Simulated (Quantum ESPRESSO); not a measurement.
# MnSe (F-43m) in Quantum ESPRESSO: single point with PBEsol

Aim: the single point of MnSe with PBEsol.

Program: Quantum ESPRESSO 7.5. These are calculated values, not measurements. Logs are shortened: lines on timing, memory, paths and dates and some standing lists are left out, and cuts for length are marked.

## Step 1: The structure

The structure is cubic, space group F-43m (No. 216). Conventional cell: a = 5.820 Å, b = 5.820 Å, c = 5.820 Å, α = 90.00°, β = 90.00°, γ = 90.00°. Se (site symmetry -43m) has 4 Mn at 2.52 Å as nearest neighbours. Around Mn (site symmetry -43m) lie 4 Se at 2.52 Å.

## Step 2: Single point, PBEsol, collinear spin, ferromagnetic start

run.py

```python
import numpy as np
from ase.calculators.espresso import Espresso, EspressoProfile
from ase import Atoms

atoms = Atoms(['Se', 'Mn'],
              cell=[[0.0, 2.91, 2.91], [2.91, 0.0, 2.91], [2.91, 2.91, 0.0]],
              scaled_positions=[[0.75, 0.75, 0.75], [0.0, 0.0, 0.0]],
              pbc=True)
atoms.set_initial_magnetic_moments([0.0, 4.0])

input_data = {
    'control': {'calculation': 'scf', 'prefix': 'pwscf', 'outdir': './tmp', 'tprnfor': True, 'tstress': True, 'disk_io': 'nowf'},
    'system': {'ecutwfc': 45.0, 'ecutrho': 360.0, 'nbnd': 20, 'occupations': 'smearing', 'smearing': 'fd', 'degauss': 0.00367493, 'nspin': 2},
    'electrons': {'conv_thr': 4e-10, 'electron_maxstep': 120, 'mixing_beta': 0.3},
}
pseudopotentials = {'Se': 'se_pbesol_v1.uspp.F.UPF', 'Mn': 'mn_pbesol_v1.5.uspp.F.UPF'}
profile = EspressoProfile(command='mpirun -n 2 pw.x -nk 2', pseudo_dir='pseudo')
dft = Espresso(profile=profile, input_data=input_data, pseudopotentials=pseudopotentials, kpts=(8, 8, 8), koffset=(0, 0, 0))
atoms.calc = dft

print(f'energy {atoms.get_potential_energy():.8f} eV')
print('forces (eV/A)')
print(np.round(atoms.get_forces(), 6))
print('stress (eV/A^3, Voigt)')
print(np.round(atoms.get_stress(), 8))
print(f'Fermi level {dft.get_fermi_level():.4f} eV')
```

Potentials or basis: GBRV 1.5 PBEsol.

Run with:

```bash
> OMP_NUM_THREADS=1 python run.py
```

What it wrote:

```text
energy -3461.42399224 eV
forces (eV/A)
[[ 0. -0. -0.]
 [-0. -0. -0.]]
stress (eV/A^3, Voigt)
[ 0.00161137  0.00161137  0.00161137 -0.         -0.         -0.        ]
Fermi level 6.9523 eV
```

espresso.pwi:

```text
&CONTROL
   calculation      = 'scf'
   tstress          = .true.
   tprnfor          = .true.
   outdir           = './tmp'
   prefix           = 'pwscf'
   disk_io          = 'nowf'
   pseudo_dir       = 'pseudo'
/
&SYSTEM
   nbnd             = 20
   ecutwfc          = 45.0
   ecutrho          = 360.0
   occupations      = 'smearing'
   degauss          = 0.00367493
   smearing         = 'fd'
   nspin            = 2
   starting_magnetization(1) = 0.0
   starting_magnetization(2) = 4.0
   ntyp             = 2
   nat              = 2
   ibrav            = 0
/
&ELECTRONS
   electron_maxstep = 120
   conv_thr         = 4e-10
   mixing_beta      = 0.3
/
&IONS
/
&CELL
/
&FCP
/
&RISM
/
ATOMIC_SPECIES
Se  78.971 se_pbesol_v1.uspp.F.UPF
Mn  54.938044 mn_pbesol_v1.5.uspp.F.UPF

K_POINTS automatic
8 8 8  0 0 0

CELL_PARAMETERS angstrom
0.00000000000000 2.91000000000000 2.91000000000000
2.91000000000000 0.00000000000000 2.91000000000000
2.91000000000000 2.91000000000000 0.00000000000000

ATOMIC_POSITIONS angstrom
Se  4.3650000000 4.3650000000 4.3650000000  
Mn  0.0000000000 0.0000000000 0.0000000000
```

espresso.pwo:

```text
This program is part of the open-source Quantum ESPRESSO suite
     for quantum simulation of materials; please cite
         "P. Giannozzi et al., J. Phys.:Condens. Matter 21 395502 (2009);
         "P. Giannozzi et al., J. Phys.:Condens. Matter 29 465901 (2017);
         "P. Giannozzi et al., J. Chem. Phys. 152 154105 (2020);
     in publications or presentations arising from this work. More details at

Warning: card &CELL ignored
Warning: card &FCP ignored
Warning: card &RISM ignored

     Message from routine setup:
[... 7 lines left out ...]
     --------------------
     sticks:   dense  smooth     PW     G-vecs:    dense   smooth      PW
     Sum        1507     745    235                38421    13539    2277

     Using Slab Decomposition

     bravais-lattice index     =            0
     lattice parameter (alat)  =       7.7769  a.u.
     unit-cell volume          =     332.5872 (a.u.)^3
     number of atoms/cell      =            2
     number of atomic types    =            2
     number of electrons       =        21.00
     number of Kohn-Sham states=           20
     kinetic-energy cutoff     =      45.0000  Ry
     charge density cutoff     =     360.0000  Ry
     scf convergence threshold =      4.0E-10
     mixing beta               =       0.3000
     number of iterations used =            8  plain     mixing
     Exchange-correlation= SLA  PW   PSX  PSC
                           (   1   4  10   8   0   0   0)

     celldm(1)=   7.776906  celldm(2)=   0.000000  celldm(3)=   0.000000
     celldm(4)=   0.000000  celldm(5)=   0.000000  celldm(6)=   0.000000

     crystal axes: (cart. coord. in units of alat)
               a(1) = (   0.000000   0.707107   0.707107 )
               a(2) = (   0.707107   0.000000   0.707107 )
               a(3) = (   0.707107   0.707107   0.000000 )

     reciprocal axes: (cart. coord. in units 2 pi/alat)
               b(1) = ( -0.707107  0.707107  0.707107 )
               b(2) = (  0.707107 -0.707107  0.707107 )
               b(3) = (  0.707107  0.707107 -0.707107 )

     PseudoPot. # 1 for Se read from file:
     se_pbesol_v1.uspp.F.UPF
     Pseudo is Ultrasoft + core correction, Zval =  6.0
     Generated by new atomic code, or converted to UPF format
     Using radial grid of  877 points,  6 beta functions with:
                l(1) =   0
                l(2) =   0
                l(3) =   1
                l(4) =   1
                l(5) =   2
                l(6) =   2
     Q(r) pseudized with  8 coefficients,  rinner =    1.300   1.300   1.300
                                                       1.300   1.300

     PseudoPot. # 2 for Mn read from file:
     mn_pbesol_v1.5.uspp.F.UPF
     Pseudo is Ultrasoft + core correction, Zval = 15.0
     Generated by new atomic code, or converted to UPF format
     Using radial grid of  859 points,  6 beta functions with:
                l(1) =   0
                l(2) =   0
                l(3) =   1
                l(4) =   1
                l(5) =   2
                l(6) =   2
     Q(r) pseudized with  8 coefficients,  rinner =    0.950   0.950   0.950
                                                       0.950   0.950

     atomic species   valence    mass     pseudopotential
     Se                6.00    78.97100     Se( 1.00)
     Mn               15.00    54.93804     Mn( 1.00)

     Starting magnetic structure
     atomic species   magnetization
     Se              0.000
     Mn              0.267

     24 Sym. Ops. (no inversion) found

   Cartesian axes

     site n.     atom                  positions (alat units)
         1        Se     tau(   1) = (   1.0606602   1.0606602   1.0606602  )
         2        Mn     tau(   2) = (   0.0000000   0.0000000   0.0000000  )

     number of k points=    29  Fermi-Dirac smearing, width (Ry)=  0.0037
                       cart. coord. in units 2pi/alat
        k(    1) = (   0.0000000   0.0000000   0.0000000), wk =   0.0019531
        k(    2) = (   0.0883883   0.0883883  -0.0883883), wk =   0.0156250
        k(    3) = (   0.1767767   0.1767767  -0.1767767), wk =   0.0156250
        k(    4) = (   0.2651650   0.2651650  -0.2651650), wk =   0.0156250
        k(    5) = (  -0.3535534  -0.3535534   0.3535534), wk =   0.0078125
        k(    6) = (   0.1767767   0.0000000   0.0000000), wk =   0.0117188
[... 21 lines left out ...]
        k(   28) = (  -0.7071068   0.1767767  -0.0000000), wk =   0.0234375
        k(   29) = (  -0.7071068   0.3535534   0.0000000), wk =   0.0117188

     Dense  grid:    38421 G-vectors     FFT dimensions: (  48,  48,  48)

     Smooth grid:    13539 G-vectors     FFT dimensions: (  36,  36,  36)

     Check: negative core charge=   -0.000007
     Generating pointlists ...
     new r_m :   0.2526 (alat units)  1.9645 (a.u.) for type    1
     new r_m :   0.2526 (alat units)  1.9645 (a.u.) for type    2

     Initial potential from superposition of free atoms

     starting charge      20.4999, renormalised to      21.0000
     Starting wfcs are   17 randomized atomic wfcs +    3 random wfcs

     Self-consistent Calculation

     iteration #  1     ecut=    45.00 Ry     beta= 0.30
     Davidson diagonalization with overlap
     ethr =  1.00E-02,  avg # of iterations =  6.0

     total energy              =    -254.19633113 Ry
     estimated scf accuracy    <       0.75838311 Ry

     total magnetization       =     4.43 Bohr mag/cell
     absolute magnetization    =     4.43 Bohr mag/cell
[... 117 lines left out ...]
     iteration # 12     ecut=    45.00 Ry     beta= 0.30
     Davidson diagonalization with overlap
     ethr =  2.12E-12,  avg # of iterations =  6.3

     negative rho (up, down):  0.000E+00 2.523E-04

     Magnetic moment per site  (integrated on atomic sphere of radius R)
     atom   1 (R=0.253)  charge=  3.8518  magn=  0.0812
     atom   2 (R=0.253)  charge= 13.1057  magn=  4.1934

     End of self-consistent calculation

 ------ SPIN UP ------------

          k = 0.0000 0.0000 0.0000 (  1687 PWs)   bands (ev):

   -74.9034 -43.7642 -43.7642 -43.7642  -7.0262   2.2852   2.2852   2.2852
     3.6895   3.6895   7.2891   7.2891   7.2891   7.5001  12.3324  12.3324
    12.3324  17.2149  17.5455  17.5455

          k = 0.0884 0.0884-0.0884 (  1714 PWs)   bands (ev):

   -74.9034 -43.7646 -43.7643 -43.7643  -6.9445   2.1388   2.3193   2.3193
     3.6827   3.6827   6.2214   7.1208   7.1208   8.4618  12.2472  12.5740
    12.5740  16.6194  16.6194  17.2928
[... 103 lines left out ...]
          k = 0.0000-0.5303 0.5303 (  1682 PWs)   bands (ev):

   -74.9033 -43.7661 -43.7654 -43.7649  -6.2224   1.5935   2.4523   2.7482
     3.5475   3.7640   4.0817   4.5603   5.2710  10.1503  12.1649  14.8831
    15.2244  15.5372  18.1202  20.9780

          k =-0.7071 0.0000 0.0000 (  1692 PWs)   bands (ev):

   -74.9033 -43.7664 -43.7651 -43.7651  -6.2068   1.2198   2.8842   2.8842
     3.7129   3.8502   4.1125   4.7725   4.7725   9.2868  10.7509  16.1340
    17.2656  17.2656  18.9301  20.1131

          k = 0.3536 0.1768 0.0000 (  1696 PWs)   bands (ev):

   -74.9033 -43.7655 -43.7648 -43.7646  -6.5763   1.6726   2.4130   2.5024
     3.6038   3.7714   4.9793   5.5302   6.3160  10.3202  11.5992  12.7516
    14.0854  15.3816  18.1407  19.5481
[... 25 lines left out ...]
          k = 0.0000-0.3536 0.5303 (  1702 PWs)   bands (ev):

   -74.9033 -43.7660 -43.7654 -43.7649  -6.2673   1.8751   2.0514   2.7276
     3.6249   3.7166   4.2902   4.4564   5.4979  11.2763  12.0421  13.0530
    14.9452  16.1702  17.6710  20.8053

          k =-0.7071 0.1768-0.0000 (  1694 PWs)   bands (ev):

   -74.9033 -43.7662 -43.7652 -43.7651  -6.2053   1.4223   2.6150   2.8936
     3.7659   3.7762   3.9588   4.5170   4.9660  10.0741  11.4134  15.0658
    15.1975  17.4706  19.6504  19.6751

          k =-0.7071 0.3536 0.0000 (  1708 PWs)   bands (ev):

   -74.9033 -43.7660 -43.7655 -43.7651  -6.2037   1.9644   1.9770   2.9032
     3.6749   3.9076   3.9312   4.2186   5.0748  11.4662  12.6091  13.0090
    13.7970  17.6758  19.2129  20.0152

 ------ SPIN DOWN ----------

          k = 0.0000 0.0000 0.0000 (  1687 PWs)   bands (ev):

   -70.1185 -39.0822 -39.0822 -39.0822  -6.7653   3.9970   3.9970   3.9970
     7.7157   7.7157   8.4722   9.9439   9.9439   9.9439  13.4121  13.4121
    13.4121  18.1738  18.5187  18.5188

          k = 0.0884 0.0884-0.0884 (  1714 PWs)   bands (ev):

   -70.1185 -39.0827 -39.0823 -39.0823  -6.6894   3.6098   4.0079   4.0079
     7.6872   7.6872   8.7765   9.7757   9.8117   9.8117  13.2748  13.6611
    13.6611  17.5940  17.5940  18.1176
[... 103 lines left out ...]
          k = 0.0000-0.5303 0.5303 (  1682 PWs)   bands (ev):

   -70.1184 -39.0850 -39.0839 -39.0832  -6.0232   2.4473   3.1182   3.9575
     7.0201   7.7409   7.7876   8.3822   8.5397  11.6290  13.3848  15.6089
    16.1325  16.6690  19.0532  21.6880

          k =-0.7071 0.0000 0.0000 (  1692 PWs)   bands (ev):

   -70.1184 -39.0854 -39.0834 -39.0834  -6.0094   2.0633   3.8835   3.8835
     6.9294   7.6861   8.0533   8.1461   8.1461  10.9986  12.3211  16.8466
    18.3718  18.3718  19.2317  20.6918

          k = 0.3536 0.1768 0.0000 (  1696 PWs)   bands (ev):

   -70.1184 -39.0841 -39.0830 -39.0827  -6.3486   2.6762   3.7462   4.0131
     7.3911   7.8477   8.3262   8.6780   9.2584  11.2506  12.8714  13.6897
    15.1417  16.3463  19.0397  20.2785
[... 25 lines left out ...]
          k = 0.0000-0.3536 0.5303 (  1702 PWs)   bands (ev):

   -70.1184 -39.0848 -39.0839 -39.0831  -6.0643   2.6182   2.9902   3.9246
     7.1737   7.5579   7.9688   8.3252   8.8169  12.5302  13.1231  14.0877
    15.7405  17.4105  18.5066  21.4292

          k =-0.7071 0.1768-0.0000 (  1694 PWs)   bands (ev):

   -70.1184 -39.0852 -39.0836 -39.0834  -6.0077   2.2652   3.5259   3.8037
     6.9444   7.5665   7.9881   8.1975   8.5067  11.5649  12.8166  15.9684
    16.0129  18.6192  20.2400  20.3658

          k =-0.7071 0.3536 0.0000 (  1708 PWs)   bands (ev):

   -70.1184 -39.0849 -39.0840 -39.0835  -6.0060   2.7550   2.8948   3.7285
     6.9571   7.5061   7.9845   8.2396   8.7193  12.7189  13.9365  14.0492
    14.5530  18.9458  19.8859  20.6131

     the Fermi energy is     6.9523 ev

!    total energy              =    -254.40999321 Ry
     estimated scf accuracy    <          3.3E-10 Ry
     smearing contrib. (-TS)   =      -0.00054673 Ry
     internal energy E=F+TS    =    -254.40944648 Ry

     The total energy is F=E-TS. E is the sum of the following terms:
     one-electron contribution =    -163.53946725 Ry
     hartree contribution      =      86.91106960 Ry
     xc contribution           =     -55.85230241 Ry
     ewald contribution        =    -121.92874642 Ry

     total magnetization       =     4.88 Bohr mag/cell
     absolute magnetization    =     4.88 Bohr mag/cell

     convergence has been achieved in  12 iterations

     negative rho (up, down):  0.000E+00 2.523E-04

     Forces acting on atoms (cartesian axes, Ry/au):

     atom    1 type  1   force =     0.00000000   -0.00000000   -0.00000000
     atom    2 type  2   force =    -0.00000000   -0.00000000   -0.00000000

     Total force =     0.000000     Total SCF correction =     0.000000

     Computing stress (Cartesian axis) and pressure

     negative rho (up, down):  0.000E+00 2.523E-04
          total   stress  (Ry/bohr**3)                   (kbar)     P=       -2.58
  -0.00001755   0.00000000   0.00000000           -2.58        0.00        0.00
   0.00000000  -0.00001755   0.00000000            0.00       -2.58        0.00
   0.00000000   0.00000000  -0.00001755            0.00        0.00       -2.58

=------------------------------------------------------------------------------=
   JOB DONE.
=------------------------------------------------------------------------------=
```

Wall time 58 s (2 MPI ranks of Intel Xeon at 2.50GHz (Skylake/Cascade Lake), shared host); peak memory 0.3 GiB.

Results:

```yaml
Free_energy: -3461.4243 eV
Pressure: -0.3 GPa
Band_gap_on_the_k_mesh: none (metal or under the smearing width)
Net_moment: 4.88 μB per cell
Absolute_moment: 4.88 μB per cell
Site_moments: Se +0.08; Mn +4.19 μB
Valence_electrons_inside_the_program's_atomic_spheres: Se 3.85; Mn 13.11
```

Caveat: a cell with one magnetic atom can't hold antiferromagnetic order, which such compounds often take; semilocal functionals often make such compounds metallic where correlation or magnetic order opens a gap, which also shifts bond lengths. With open d or f shells a metallic result of PBEsol can be an artefact of self-interaction; +U or a hybrid may open a gap.
